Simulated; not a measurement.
TaCuN2: the effect of functional

The system is TaCuN2.

```xyz
4
Lattice="1.5680 0.9053 5.8127 -1.5680 0.9053 5.8127 0.0000 -1.8106 5.8127" Properties=species:S:1:pos:R:3 pbc="T T T"
Ta    0.0000    0.0000    8.7190
Cu    0.0000    0.0000    0.0000
N     0.0000    0.0000   15.3629
N     0.0000    0.0000    2.0751
```

Alike in all runs:

| Item | Value |
| --- | --- |
| Program | unnamed code |
| Task | band structure |
| Potentials or basis | all-electron LAPW, scalar-relativistic |
| Basis error allowed | 0.002 eV/atom |
| k mesh | 10 × 10 × 10 |
| Occupations | fermi-dirac, width 0.05 eV |
| Spin | no spin polarisation |

**Question.** One run gave: gap on the mesh 0.94 eV; pressure 17.3 GPa; largest force 6.38 eV/Å. Which functional did it use?
A. LDA
B. PBEsol
C. r2SCAN

**Answer.** B.

| functional | cutoff | gap on the mesh (eV) | pressure (GPa) | largest force (eV/Å) |
| --- | --- | --- | --- | --- |
| LDA | 415 eV (chosen from the basis error) | 0.92 | 12.3 | 6.28 |
| PBEsol | 414 eV (chosen from the basis error) | 0.94 | 17.3 | 6.38 |
| r2SCAN | 415 eV (chosen from the basis error) | 1.32 | 20.7 | 6.69 |

Caveats: spin-orbit coupling is left out, which moves the levels of the heavy elements; forces of over 1 eV/Å show positions far from the minimum, so gaps and moduli don't describe the material at rest.

A k mesh can miss the band edges.

Wall times with 4 atoms in the input: PBEsol band structure, 67 s; LDA band structure, 71 s; r2SCAN band structure, 81 s. They ran on 2 threads of Arm Neoverse V2. Launch command: `dft run input.yaml --threads 2 --pin off --max-ram 8192MiB --backend cpu --events-out ev --progress --plain --runs-dir out`. Each time covers all that its run computed. The hosts were shared with other jobs. The program was a development build.
